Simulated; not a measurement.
# Two states of FeBiO3

```xyz
10
Lattice="2.7733 1.6012 4.5909 -2.7733 1.6012 4.5909 0.0000 -3.2024 4.5909" Properties=species:S:1:pos:R:3 pbc="T T T"
Bi    0.0000    0.0000    0.0000
Bi    0.0000    0.0000    6.8864
Fe    0.0000    0.0000    3.0369
Fe    0.0000    0.0000    9.9233
O    -0.3522   -1.5118    8.5153
O     1.4854    0.4509    8.5153
O    -1.1332    1.0609    8.5153
O     1.1332   -2.1414    6.2198
O    -2.4211    0.0893    6.2198
O     1.2879    2.0521    6.2198
```

Single point with PBE. Cutoff 420 eV, PAW datasets, 4×4×4 Γ-centred k mesh, cold filling (width 0.0832 eV).

State A: Fe3 down, Fe4 up (collinear spin). State B: Fe3 up, Fe4 up (collinear spin).

**Question.** Which state is lower, and how do they differ?

**Answer.** State A is lower by 73.7 meV an atom at zero smearing.

| state | free energy (meV/atom) | largest moment in a small sphere (μB) | net moment (μB/cell) | gap on mesh (eV) | pressure (GPa) | largest force (eV/Å) |
| --- | --- | --- | --- | --- | --- | --- |
| A | 0.0 | 3.44 | 0.00 | 0.92 | 7.3 | 0.61 |
| B | 73.5 | 3.06 | 7.72 | metal | 5.7 | 0.72 |

Origin: a database entry at a rescaled volume. Caveats: no spin-orbit coupling, which can shift this gap by tenths of an eV; gaps of Fe, Co and Ni magnets come out low on these datasets; semilocal functionals often miss the gap of such magnets; the k mesh is coarse if the cell is a metal.

Of two timed runs behind this (inputs of 10 atoms), the shorter took 61 s of wall time and the longer 2.1 min, on 2 threads (processor not recorded). The program was a development build.
